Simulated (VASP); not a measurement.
# Cr (Im-3m) in VASP: further runs

Aim: see how the results for Cr move with the level of theory and the settings. Levels: PBEsol, PBE. Tasks: single point.

All numbers are computed with VASP 6.6.1; they aren't measurements. Logs are shortened: lines on timing, memory, paths and dates and some standing lists are left out, and cuts for length are marked.

## 1. The structure

The structure is cubic, space group Im-3m (No. 229). Conventional cell: a = 2.969 Å, b = 2.969 Å, c = 2.969 Å, α = 90.00°, β = 90.00°, γ = 90.00°. Cr (site symmetry m-3m) is surrounded by 8 Cr at 2.57 Å.

## 2. Single point, PBEsol, collinear spin, ferromagnetic start

The input, INCAR:

```
  ALGO = Normal
  EDIFF = 1E-7
  ENCUT = 520
  GGA = PS
  ISIF = 2
  ISMEAR = -1
  ISPIN = 2
  LASPH = True
  LCHARG = False
  LMAXMIX = 4
  LORBIT = 11
  LREAL = False
  LWAVE = False
  MAGMOM = 3
  NBANDS = 16
  NELM = 120
  PREC = Accurate
  SIGMA = 0.05
```

The input, KPOINTS:

```
k-points
0
Gamma
  12 12 12
```

The input, POSCAR:

```
Cr
1.0
   -1.4844496776      1.4844496776      1.4844496776
    1.4844496776     -1.4844496776      1.4844496776
    1.4844496776      1.4844496776     -1.4844496776
Cr
1
Direct
    0.0000000000      0.0000000000      0.0000000000
```

Potentials or basis: VASP PAW PBE potentials, release 64 (Cr_pv).

Launch:

```
$ cat potpaw_PBE.64/Cr_pv/POTCAR > POTCAR
$ mpirun -np 1 vasp_std > vasp.out
```

OUTCAR:

```text
EDIFF = 1E-7
   ENCUT = 520
   GGA = PS
   ISIF = 2
   ISMEAR = -1
   ISPIN = 2
   LASPH = True
   LORBIT = 11
   LREAL = False
   NELM = 120
   PREC = Accurate

 ion  position               nearest neighbor table
   1  0.000  0.000  0.000-

  LATTYP: Found a body centered cubic cell.
 ALAT       =     2.9688993552

  Lattice vectors:

 A1 = (  -1.4844496776,   1.4844496776,   1.4844496776)
 A2 = (   1.4844496776,  -1.4844496776,   1.4844496776)
 A3 = (   1.4844496776,   1.4844496776,  -1.4844496776)

Analysis of symmetry for initial positions (statically):
=====================================================================
 Subroutine PRICEL returns:
 Original cell was already a primitive cell.

 Routine SETGRP: Setting up the symmetry group for a
 body centered cubic supercell.

 Subroutine GETGRP returns: Found 48 space group operations
 (whereof 48 operations were pure point group operations)
 out of a pool of 48 trial point group operations.

The static configuration has the point symmetry O_h .

Analysis of symmetry for dynamics (positions and initial velocities):
=====================================================================
 Subroutine PRICEL returns:
 Original cell was already a primitive cell.

 Routine SETGRP: Setting up the symmetry group for a
 body centered cubic supercell.

 Subroutine GETGRP returns: Found 48 space group operations
 (whereof 48 operations were pure point group operations)
 out of a pool of 48 trial point group operations.

The dynamic configuration has the point symmetry O_h .

Analysis of structural, dynamic, and magnetic symmetry:
=====================================================================
 Subroutine PRICEL returns:
 Original cell was already a primitive cell.

 Routine SETGRP: Setting up the symmetry group for a
 body centered cubic supercell.

 Subroutine GETGRP returns: Found 48 space group operations
 (whereof 48 operations were pure point group operations)
 out of a pool of 48 trial point group operations.

The overall configuration has the point symmetry O_h .

 Subroutine INISYM returns: Found 48 space group operations
 (whereof 48 operations are pure point group operations),
 and found     1 'primitive' translations

----------------------------------------------------------------------------------------

                                     Primitive cell

  volume of cell :      13.0845

  direct lattice vectors                    reciprocal lattice vectors
    -1.484449678  1.484449678  1.484449678     0.000000000  0.336825160  0.336825160
     1.484449678 -1.484449678  1.484449678     0.336825160  0.000000000  0.336825160
     1.484449678  1.484449678 -1.484449678     0.336825160  0.336825160  0.000000000

  length of vectors
     2.571142263  2.571142263  2.571142263     0.476342709  0.476342709  0.476342709

  position of ions in fractional coordinates (direct lattice)
     0.000000000  0.000000000  0.000000000

  ion indices of the primitive-cell ions
   primitive index   ion index
                 1           1

----------------------------------------------------------------------------------------

 KPOINTS: k-points

Automatic generation of k-mesh.
 Grid dimensions read from file:
 generate k-points for:   12   12   12

 Generating k-lattice:

  Cartesian coordinates                     Fractional coordinates (reciprocal lattice)
     0.000000000  0.028068763  0.028068763     0.083333333  0.000000000  0.000000000
     0.028068763  0.000000000  0.028068763     0.000000000  0.083333333  0.000000000
     0.028068763  0.028068763  0.000000000     0.000000000  0.000000000  0.083333333

  Length of vectors
     0.039695226  0.039695226  0.039695226

  Shift w.r.t. Gamma in fractional coordinates (k-lattice)
     0.000000000  0.000000000  0.000000000

 Subroutine IBZKPT returns following result:
 ===========================================

 Found     72 irreducible k-points:

 Following reciprocal coordinates:
            Coordinates               Weight
  0.000000  0.000000  0.000000      1.000000
  0.083333  0.000000  0.000000     12.000000
  0.166667  0.000000  0.000000     12.000000
  0.250000  0.000000  0.000000     12.000000
  0.333333  0.000000  0.000000     12.000000
  0.416667  0.000000  0.000000     12.000000
[... 16 lines left out ...]
  0.333333  0.083333  0.083333     24.000000
  0.416667  0.083333  0.083333     12.000000
 [... further k-points ...]
   k-points           NKPTS =     72   k-points in BZ     NKDIM =     72   number of bands    NBANDS=     16
   number of dos      NEDOS =    301   number of ions     NIONS =      1
   total plane-waves  NPLWV =   8000
   dimension x,y,z NGX =    20 NGY =   20 NGZ =   20
   dimension x,y,z NGXF=    40 NGYF=   40 NGZF=   40
   ions per type =               1
   NGX,Y,Z   is equivalent  to a cutoff of  12.93, 12.93, 12.93 a.u.
   NGXF,Y,Z  is equivalent  to a cutoff of  25.86, 25.86, 25.86 a.u.
 SYSTEM =  unknown system
   PREC   = accura    normal or accurate (medium, high low for compatibility)
   ISTART =      0    job   : 0-new  1-cont  2-samecut
   ICHARG =      2    charge: 1-file 2-atom 10-const
   ISPIN  =      2    spin polarized calculation?
   LNONCOLLINEAR =      F non collinear calculations
   LSORBIT =      F    spin-orbit coupling
   LASPH  =      T    aspherical Exc in radial PAW
   ENCUT  =  520.0 eV  38.22 Ry    6.18 a.u.   4.78  4.78  4.78*2*pi/ulx,y,z
   NELM   =    120;   NELMIN=  2; NELMDL= -5     # of ELM steps
   EDIFF  = 0.1E-06   stopping-criterion for ELM
   LREAL  =      F    real-space projection
   EDIFFG = 0.1E-05   stopping-criterion for IOM
   NSW    =      0    number of steps for IOM
   IBRION =     -1    ionic relax: 0-MD 1-quasi-New 2-CG
   NFREE  =      0    steps in history (QN), initial steepest desc. (CG)
   ISIF   =      2    stress and relaxation
   ISYM   =      2    0-nonsym 1-usesym 2-fastsym
   POTIM  = 0.5000    time-step for ionic-motion
   TEBEG  =    0.0;   TEEND  =   0.0 temperature during run
   PSTRESS=    0.0 pullay stress
   NELECT =      12.0000    total number of electrons
   NUPDOWN=      -1.0000    fix difference up-down
   EMIN   =  10.00;   EMAX   =-10.00  energy-range for DOS
   EFERMI =   0.00;   METHOD = LEGACY
   ISMEAR =    -1;   SIGMA  =   0.05  broadening in eV -4-tet -1-fermi 0-gaus
   EFERMI_NEDOS =   21; number of points for ismear=-14 and -15
   IALGO  =     38    algorithm
   IMIX   =      4    mixing-type and parameters
     AMIX     =   0.40;   BMIX     =  1.00
     AMIX_MAG =   1.60;   BMIX_MAG =  1.00
  volume/ion in A,a.u.               =      13.08        88.30
  Fermi-wavevector in a.u.,A,eV,Ry     =   1.590559  3.005721 34.421077  2.529878
  Thomas-Fermi vector in A             =   2.689235
   LORBIT       =     11    0 simple, 1 ext, 2 COOP (PROOUT), +10 PAW based schemes
   GGA     = PS    functional components
   LHFCALC =     F    Hartree Fock is set to
   AEXX    =    0.0000 exact exchange contribution
   IVDW    =     0    specifies the selected vdW correction
   LEPSILON=     F    determine dielectric tensor
   LRPA    =     F    only Hartree local field effects (RPA)
 spin polarized calculation
  energy-cutoff  :      520.00
  volume of cell :       13.08
 maximum number of plane-waves:       370
   NGX =  9   NGY =  9   NGZ =  9

 number of electron      12.0000008 magnetization      -0.0001153

 number of electron      12.0000008 magnetization       0.0000044

 Free energy of the ion-electron system (eV)
  ---------------------------------------------------
  ext. energy  EPLUGINS =         0.00000000
  ---------------------------------------------------
  free energy    TOTEN  =       -10.01730934 eV

  energy without entropy =      -10.01120542  energy(sigma->0) =      -10.01425738

 E-fermi :   9.1058     XC(G=0): -13.1153

 val. band max:        9.0615435140   @ k =   0.1667   0.0000   0.0000
 cond. band min:       9.1300844668   @ k =   0.4167   0.0833   0.0000
 fundamental gap:      0.0685409528
 Fermi energy:         9.1058207542

 spin component 1

 k-point     1 :       0.0000    0.0000    0.0000
  band No.  band energies     occupation
      1     -33.5738      1.00000
      2     -33.5738      1.00000
      3     -33.5738      1.00000
      4       1.7359      1.00000
      5       8.3926      1.00000
      6       8.3926      1.00000
[... 8 lines left out ...]
     15      36.8484      0.00000
     16      40.3347      0.00000
[... 419 lines left out ...]
 k-point    24 :       0.4167    0.0833    0.0833
  band No.  band energies     occupation
      1     -34.1514      1.00000
      2     -33.8007      1.00000
      3     -33.6160      1.00000
      4       5.6919      1.00000
      5       7.0191      1.00000
      6       8.9013      0.98354
[... 8 lines left out ...]
     15      38.2396      0.00000
     16      39.6098      0.00000

 [... further k-points ...]

 spin component 2

 k-point     1 :       0.0000    0.0000    0.0000
  band No.  band energies     occupation
      1     -33.5738      1.00000
      2     -33.5738      1.00000
      3     -33.5738      1.00000
      4       1.7359      1.00000
      5       8.3926      1.00000
      6       8.3926      1.00000
[... 8 lines left out ...]
     15      36.8484      0.00000
     16      40.3346      0.00000
[... 419 lines left out ...]
 k-point    24 :       0.4167    0.0833    0.0833
  band No.  band energies     occupation
      1     -34.1514      1.00000
      2     -33.8007      1.00000
      3     -33.6160      1.00000
      4       5.6919      1.00000
      5       7.0191      1.00000
      6       8.9013      0.98353
[... 8 lines left out ...]
     15      38.2396      0.00000
     16      39.6098      0.00000

 [... further k-points ...]

------------------------ aborting loop because EDIFF is reached ----------------------------------------

  FORCE on cell =-STRESS in cart. coord.  units (eV):
  Direction    XX          YY          ZZ          XY          YZ          ZX
  --------------------------------------------------------------------------------------
  -------------------------------------------------------------------------------------
  Total       -2.6558205     -2.6558205     -2.6558205      0.0000000      0.0000000     -0.0000000
  in kB     -325.2017483   -325.2017483   -325.2017483      0.0000000      0.0000000     -0.0000000
  external PRESSURE =    -325.2017483 kB  Pullay stress =       0.0000000 kB

 VOLUME and BASIS-vectors are now :
 -----------------------------------------------------------------------------
  energy-cutoff  :      520.00
  volume of cell :       13.08
      direct lattice vectors                 reciprocal lattice vectors
    -1.484449678  1.484449678  1.484449678     0.000000000  0.336825160  0.336825160
     1.484449678 -1.484449678  1.484449678     0.336825160  0.000000000  0.336825160
     1.484449678  1.484449678 -1.484449678     0.336825160  0.336825160  0.000000000

 POSITION                                       TOTAL-FORCE (eV/Angst)
 -----------------------------------------------------------------------------------
      0.00000      0.00000      0.00000         0.000000     -0.000000      0.000000
 -----------------------------------------------------------------------------------
    total drift:                                0.000000     -0.000000      0.000000

  FREE ENERGIE OF THE ION-ELECTRON SYSTEM (eV)
  ---------------------------------------------------
  free  energy   TOTEN  =       -10.0173093384 eV

  energy  without entropy=      -10.0112054244  energy(sigma->0) =      -10.01425738

 total charge

# of ion       s       p       d       tot
------------------------------------------
    1        0.389   6.331   4.092  10.812

 magnetization (x)

# of ion       s       p       d       tot
------------------------------------------
    1       -0.000   0.000   0.000   0.000
```

Run time: 17 s. Hardware: 1 thread of AMD EPYC 9R45 (Zen 5), shared host; peak memory 0.11 GiB.

Results:

| Property | Result |
| --- | --- |
| Free energy | -10.0173 eV |
| Pressure | -32.5 GPa |
| Band gap on the k mesh | none (metal or under the smearing width) |
| Net moment | 0.00 μB per cell |
| Valence electrons inside the program's atomic spheres | Cr 10.81 |

Levels at points of the mesh, in eV from the Fermi level:
Spin up:
| k point | band 3 | band 4 | band 5 | band 6 | band 7 | band 8 | band 9 | band 10 |
| --- | --- | --- | --- | --- | --- | --- | --- | --- |
| (0.00, 0.00, 0.00) | -42.68 | -7.37 | -0.71 | -0.71 | -0.71 | 1.00 | 1.00 | 7.09 |
| (0.50, 0.00, 0.00) | -42.68 | -3.82 | -2.01 | 0.89 | 0.99 | 1.27 | 2.45 | 7.08 |
| (0.50, 0.50, 0.50) | -43.11 | -3.59 | -3.59 | 2.12 | 2.12 | 2.12 | 7.09 | 9.55 |
Spin down:
| k point | band 2 | band 3 | band 4 | band 5 | band 6 | band 7 | band 8 | band 9 | band 10 | band 11 |
| --- | --- | --- | --- | --- | --- | --- | --- | --- | --- | --- |
| (0.00, 0.00, 0.00) | -42.68 | -42.68 | -7.37 | -0.71 | -0.71 | -0.71 | 1.00 | 1.00 | 7.09 | 21.36 |
| (0.50, 0.00, 0.00) | -42.88 | -42.68 | -3.82 | -2.01 | 0.89 | 0.99 | 1.27 | 2.45 | 7.08 | 8.57 |
| (0.50, 0.50, 0.50) | -43.11 | -43.11 | -3.59 | -3.59 | 2.12 | 2.12 | 2.12 | 7.09 | 9.55 | 9.55 |

Caveat: the starting moments collapsed, and a magnetic state may lie lower; the pressure on the cell as given is tens of GPa; the PAW data sets were made with another functional, which shifts forces and pressure a little.

## 3. Single point, PBEsol, collinear spin, ferromagnetic start (cell strained at random at fixed volume)

INCAR is that of step 2.

KPOINTS is that of step 2.

The input, POSCAR:

```
Cr
1.0
   -1.4806240000      1.4726660000      1.4227520000
    1.5490710000     -1.4964210000      1.5149530000
    1.4669230000      1.4827200000     -1.4465060000
Cr
1
Direct
    0.0065450000     -0.0049150000     -0.0232640000
```

Potentials or basis: VASP PAW PBE potentials, release 64 (Cr_pv).

Launch:

```
$ cat potpaw_PBE.64/Cr_pv/POTCAR > POTCAR
$ mpirun -np 1 vasp_std > vasp.out
```

It took 3.2 min on 1 thread of AMD EPYC 9R45 (Zen 5), shared host; peak memory 0.31 GiB.

The run converged. Its results:

| Property | Result |
| --- | --- |
| Free energy | -10.0086 eV |
| Pressure | -32.2 GPa |
| Band gap on the k mesh | none (metal or under the smearing width) |
| Net moment | 0.00 μB per cell |
| Valence electrons inside the program's atomic spheres | Cr 10.81 |

Stress tensor (GPa, compression positive):
```
-35.99   0.23  -2.45
  0.23 -31.08   0.84
 -2.45   0.84 -29.54
```

Levels at points of the mesh, in eV from the Fermi level:
Spin up:
```tsv
k point	band 2	band 3	band 4	band 5	band 6	band 7	band 8	band 9	band 10	band 11
(0.00, 0.00, 0.00)	-42.68	-42.65	-7.37	-0.96	-0.79	-0.44	0.93	1.09	7.08	20.66
(0.50, 0.00, 0.00)	-42.92	-42.69	-3.82	-2.13	1.06	1.16	1.27	2.49	7.07	8.87
(0.00, 0.50, 0.00)	-42.84	-42.66	-3.85	-2.07	0.49	1.05	1.41	2.31	7.07	8.08
(0.50, 0.50, 0.00)	-42.87	-42.68	-3.82	-1.95	0.74	0.91	1.26	2.38	7.07	8.39
(0.00, 0.00, 0.50)	-42.89	-42.68	-3.82	-1.93	0.88	0.89	1.21	2.45	7.07	8.55
(0.50, 0.00, 0.50)	-42.92	-42.71	-3.81	-1.91	0.80	1.13	1.26	2.57	7.08	8.97
(0.00, 0.50, 0.50)	-42.89	-42.68	-3.83	-2.18	0.89	1.14	1.37	2.40	7.07	8.56
(0.50, 0.50, 0.50)	-43.12	-43.08	-3.62	-3.56	1.88	2.14	2.32	7.08	9.04	9.72
```
Spin down:
```
           k point  band 4  band 5  band 6  band 7  band 8  band 9
(0.00, 0.00, 0.00)   -7.37   -0.96   -0.79   -0.44    0.93    1.09
(0.50, 0.00, 0.00)   -3.82   -2.13    1.06    1.16    1.27    2.49
(0.00, 0.50, 0.00)   -3.85   -2.07    0.49    1.05    1.41    2.31
(0.50, 0.50, 0.00)   -3.82   -1.95    0.74    0.91    1.26    2.38
(0.00, 0.00, 0.50)   -3.82   -1.93    0.88    0.89    1.21    2.45
(0.50, 0.00, 0.50)   -3.81   -1.91    0.80    1.13    1.26    2.57
(0.00, 0.50, 0.50)   -3.83   -2.18    0.89    1.14    1.37    2.40
(0.50, 0.50, 0.50)   -3.62   -3.56    1.88    2.14    2.32    7.08
```

Caveat: the starting moments collapsed, and a magnetic state may lie lower; the cell as given lies far from equilibrium; the potentials were made for another functional, which shifts forces and pressure.

(Part 1 of 2 ends here.)
